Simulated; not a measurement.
**CaTl: frozen-core PAW against all-electron methods**

```
CELL_PARAMETERS angstrom
3.84700 0.00000 0.00000
0.00000 3.84700 0.00000
0.00000 0.00000 3.84700
ATOMIC_POSITIONS crystal
Ca 0.00000 0.00000 0.00000
Tl 0.50000 0.50000 0.50000
```

Atoms are numbered in the order listed.

The cell is COD entry 9008809, as deposited and not checked against the literature; nothing was relaxed.

No spin–orbit coupling, which matters for the heavy atoms here.

Methods: DFT, PBE, PAW with the program's default frozen-core files, scalar-relativistic; DFT, PBE, all-electron PAW with datasets made for the crystal, scalar-relativistic; DFT, PBE, all-electron LAPW, scalar-relativistic.

For PAW: a Γ-centred 10×10×10 k mesh, Fermi–Dirac smearing of 0.03 eV, cutoff 420 eV, no spin polarisation. The crystal-made all-electron datasets (AE datasets) take a cutoff of 260 eV at this cell. LAPW targets a basis error of 1 meV/atom. The runs share mesh, smearing and spin set-up. Plane-wave (PAW) pressures include the program's estimate of the Pulay term.

Stress and pressure are positive in compression.

Levels count from the Fermi level.

| quantity | PAW | AE datasets | LAPW |
| --- | --- | --- | --- |
| pressure (GPa) | 1.48 | 1.47 | 1.47 |
| highest filled level at X (eV) | -3.369 | -3.369 | -3.369 |
| lowest empty level at X (eV) | 1.547 | 1.548 | 1.548 |
| highest filled level at M (eV) | -1.350 | -1.350 | -1.350 |
| lowest empty level at M (eV) | 0.922 | 0.923 | 0.922 |

PAW's pressure differs from the LAPW value by about 0.01 GPa or less. Datasets made for the crystal and LAPW share parts of one code, so their agreement isn't an independent check.

Timing: 3 timed runs behind this (inputs of 2 atoms) took 13 to 19 s of wall time each, on one thread (processor not recorded). Launch command: `dft run input.yaml --threads 1 --pin off --max-ram 2048MiB --backend cpu --events-out ev --progress --plain --runs-dir out`. The program was a development build.
